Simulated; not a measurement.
This input for EuPtGe3 was spoiled on purpose:

```yaml
crystal:
  lattice:
    - [-2.2567302506, 2.2567302506, 5.0564948443]
    - [2.2567302506, -2.2567302506, 5.0564948443]
    - [2.2567302506, 2.2567302506, -5.0564948443]
  atoms:
    - { symbol: Eu, position: [-0.0017509392, -0.0017509392, 0.0], spin: 7.0 }
    - { symbol: Ge, position: [0.4045843845, 0.4045843845, 0.0] }
    - { symbol: Ge, position: [0.7575095302, 0.2575095302, 0.5] }
    - { symbol: Ge, position: [0.2575095302, 0.7575095302, 0.5] }
    - { symbol: Pt, position: [0.6479174944, 0.6479174944, 0.0] }
basis:
  ecutwfc: 420
  ecutrho_ratio: 4
kpoints:
  mp_grid: { grid: [10, 10, 10] }
hamiltonian:
  xc: pbe
scf:
  occupations: { method: fermi_dirac, width: 0.3 }
  n_extra_bands: 0
  max_iter: 80
output:
  forces: true
  stress: true
magnetization:
  spin_polarized: true
```

Launched as:
```sh
dft run input.yaml --threads 4 --pin off --max-ram 7168MiB --backend cpu --events-out ev --progress --plain --runs-dir out
```

What is wrong with it?

Too few bands. Against the sound input: scf.n_extra_bands: 0; scf.occupations: {"method": "gaussian", "width": 0.05} → {"method": "fermi_dirac", "width": 0.3} (the cap on iterations is only a precaution).

What the program printed:

```
Error: inconsistent input (scf.n_extra_bands): n_bands = 39 cannot host the net starting moment |Σ_I m_I| = 7.0000 μB: with N_el = 77 the majority spin channel must hold (N_el + |M|)/2 = 42.0000 electrons at no more than one per band — at least 42 bands (39 bands cap the reachable moment at 2·n_bands − N_el = 1.0000 μB); raise scf.n_extra_bands until at least 42 bands are solved (omitted, it auto-derives to 55)
```

The input was refused before any iteration. Cost: 0.06 s on 4 threads of Arm Neoverse V1, on a shared host, peak memory 0.089 GiB. The run before the change (PBE, 420 eV, 10×10×10 mesh) gave:

| run | P (GPa) | gap on the mesh (eV) | cell moment (μB) | largest force component (eV/Å) |
| --- | --- | --- | --- | --- |
| sound | 0.0 | metal | 6.83 | 0.006 |

The two runs also differ in their start: the sound one had the moments 7.44, 0.00, 0.00, 0.00, 0.00 μB typed, and went on from the state of an earlier run.

The chain of runs began from a measured cell (COD), expanded in volume.

Of that run: Without a U the 4f levels of Eu lie too near the Fermi level, so their share of the states there, and what hangs on it, is overstated. The run wasn't fully tested for a lower electronic state.
